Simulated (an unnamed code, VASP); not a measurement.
## NiH: VASP beside the unnamed code

File INCAR:

```
ALGO = Normal
EDIFF = 1E-7
ENCUT = 520
GGA = PE
ISIF = 2
ISMEAR = 0
LASPH = True
LCHARG = False
LREAL = False
LWAVE = False
NBANDS = 12
NELM = 100
PREC = Accurate
SIGMA = 0.15
```

The input KPOINTS:

```
k-points
0
Gamma
  22 22 22
```

POSCAR

```
NiH
1.0
    0.0000000000      1.8386712457      1.8386712457
    1.8386712457      0.0000000000      1.8386712457
    1.8386712457      1.8386712457      0.0000000000
Ni H
1 1
Direct
    0.0000000000      0.0000000000      0.0000000000
    0.5000000000      0.5000000000      0.5000000000
```

Input for the unnamed code:

```yaml
crystal:
  lattice:
    - [0.0, 1.8386712457, 1.8386712457]
    - [1.8386712457, 0.0, 1.8386712457]
    - [1.8386712457, 1.8386712457, 0.0]
  atoms:
    - { symbol: Ni, position: [0.0, 0.0, 0.0] }
    - { symbol: H, position: [0.5, 0.5, 0.5] }
basis:
  ecutwfc: 420
kpoints:
  mp_grid: { grid: [22, 22, 22] }
hamiltonian:
  xc: pbe
scf:
  occupations: { method: gaussian, width: 0.15 }
output:
  forces: true
  stress: true
  eigenvalues: true
  write_density: true
  write_potential: true
  elf: true
  volumetric_format: npy
```

The cell comes from a database or a generator and needn't be the stable form of this composition.

Alike in both runs: task single point; functional PBE; k mesh 22 × 22 × 22; occupations gaussian, width 0.15 eV; no spin polarisation.

|  | VASP | unnamed code |
| --- | --- | --- |
| version | VASP 6.6.1 | unnamed code |
| potentials or method | VASP PAW PBE potentials, release 64 (Ni, H) | scalar-relativistic, plane waves, PAW |
| plane-wave cutoff (eV) | 520 | 420 |
| valence electrons in the cell | 11 | 19 |

```tsv
	VASP	unnamed code	unnamed code less VASP
gap on the k mesh at the Fermi level (eV)	none	none	-
pressure (GPa)	7.8	7.9	+0.05
```

A gap of «none» marks a metal or a gap that the smearing closes. With one functional, cell and mesh, what is left measures potentials, basis and numerics. The two sets of potentials don't hold the same shells in valence.

Spin polarisation is off, so any magnetic state and its effect on volume and gap are missing.

Run times:

- unnamed code: 7.9 s of wall time on 1 thread of an Arm Neoverse N1, started by `dft run input.yaml --threads 1 --pin off --max-ram 1228MiB --backend cpu --events-out ev --progress --plain --runs-dir out`.

Each time is that of a single run on a shared host, so it is rough. A run may also have computed things that aren't shown. The unnamed code was a development build.
